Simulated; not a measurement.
**NaTaO3: excitons and shallow donors from band masses and screening**

Theory: DFT PBE, scalar-relativistic, plane waves, PAW.

Cutoff 420 eV; k points 8×8×8 on the computed 5-atom cell (Γ-centred); Gaussian smearing, width 0.02 eV; no spin polarisation.

Relaxed cell: Pm-3m, a = 3.977 Å, b = 3.977 Å, c = 3.977 Å, α = 90.00°, β = 90.00°, γ = 90.00°, 5 atoms in the primitive cell. Whether it is the stable form of this composition wasn't checked.

The calculation gives a Kohn–Sham gap of 2.33 eV, an electron mass of 0.413 mₑ and a hole mass of 1.67 mₑ (harmonic means over x, y, z and over the bands degenerate at each edge), and ε∞ = 5.22 (independent particles, mean of the diagonal).

Question: Estimate the binding energy and radius of a Wannier–Mott exciton and of a shallow donor, and say whether the hydrogenic model can hold.

Answer: The reduced mass is μ = mₙmₕ/(mₙ + mₕ) = 0.331 mₑ, with mₙ and mₕ the band masses. With E_b = 13.606 eV × μ/ε² and a = 0.529 Å × ε/μ (μ in mₑ) the exciton has E_b = 165 meV and a = 8.3 Å. For a donor μ is the electron mass: 206 meV and 6.7 Å. The radius isn't large against the shortest lattice vector (3.98 Å), so the continuum picture is doubtful and the numbers are only a scale. In a polar crystal the ions screen too, so a state bound more weakly than an optical phonon feels the larger static constant, which lowers the energy and widens the orbit. The other way, the small Kohn–Sham gap and the missing local fields make ε∞ too large and the masses tend to be too light, which underbinds. The edges lie at different points of the zone, so the exciton is indirect.

Spin-orbit coupling is left out, which matters for the bands of heavy elements.

Symmetry holds off the tilts and polar distortions that many cubic perovskites undergo.

Cost: 4 runs of about 2.5 core-minutes in all, on Arm Neoverse V1 (shared hosts).